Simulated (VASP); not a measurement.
Write the native input for VASP 6.6.1 that does the following.

| Quantity | Value |
| --- | --- |
| Task | single point |
| Functional | LDA |
| Potentials or basis | VASP PAW LDA potentials, release 64 (Pt, S, Se) |
| Cutoff | 520 eV |
| k mesh | 6 × 6 × 4 |
| Occupations | gaussian, width 0.05 eV |
| Spin | collinear spin, typed start |
| Starting moments | [4.0, 0.0, 0.0] μB |
| Hubbard terms | Pt d U = 6.0 eV |
| Dipole correction | no |
| Further INCAR settings | ALGO = Normal; EDIFF = 1e-06; NBANDS = 22 |

The structure of PtSeS lies in POSCAR:

```
PtSeS
1.0
    3.6824825000      0.0000000000      0.0000000000
   -1.8412412500      3.1891233900      0.0000000000
    0.0000000000      0.0000000000      5.4263786700
Pt S Se
1 1 1
Direct
    0.3333333333      0.6666666667      0.0080690000
    0.6666666667      0.3333333333      0.2302610000
    0.0000000000      0.0000000000      0.7616700000
```

The cell comes from a database or a generator and needn't be the stable form of this composition.

One way to write it, as run:

INCAR

```
  PREC = Accurate
  ENCUT = 520
  EDIFF = 1E-6
  ISMEAR = 0
  SIGMA = 0.05
  LREAL = F
  LASPH = T
  NELM = 150
  ALGO = Normal
  ISIF = 2
  LWAVE = F
  LCHARG = F
  ISPIN = 2
  MAGMOM = 4 0 0
  LORBIT = 11
  LMAXMIX = 4
  LDAU = T
  LDAUTYPE = 2
  LDAUL = 2 -1 -1
  LDAUU = 6 0 0
  LDAUJ = 0 0 0
  LDAUPRINT = 1
  GGA = CA
  NBANDS = 22
```

KPOINTS

```
regular mesh
0
Gamma
  6 6 4
```

Potentials or basis: VASP PAW LDA potentials, release 64 (Pt, S, Se).

The run is started by

```bash
$ cat potpaw_LDA.64/Pt/POTCAR potpaw_LDA.64/S/POTCAR potpaw_LDA.64/Se/POTCAR > POTCAR
$ mpirun -np 1 vasp_std > vasp.out
```

It gave:

| Item | Value |
| --- | --- |
| Pressure | -10.5 GPa |
| Largest force | 0.911 eV/Å |
| Band gap on the k mesh | 0.16 eV, indirect (least direct gap 1.17 eV) |
| Net moment | 0.00 μB per cell |
| Valence electrons inside the program's atomic spheres | Pt 9.74; S 3.58; Se 3.74 |

Caveat: spin-orbit coupling is left out, which moves the levels of the heavy elements.

Run time: 37 s on 1 thread of Intel(R) Xeon(R) 6975P-C (Granite Rapids) (shared host), peak memory 0.2 GiB.
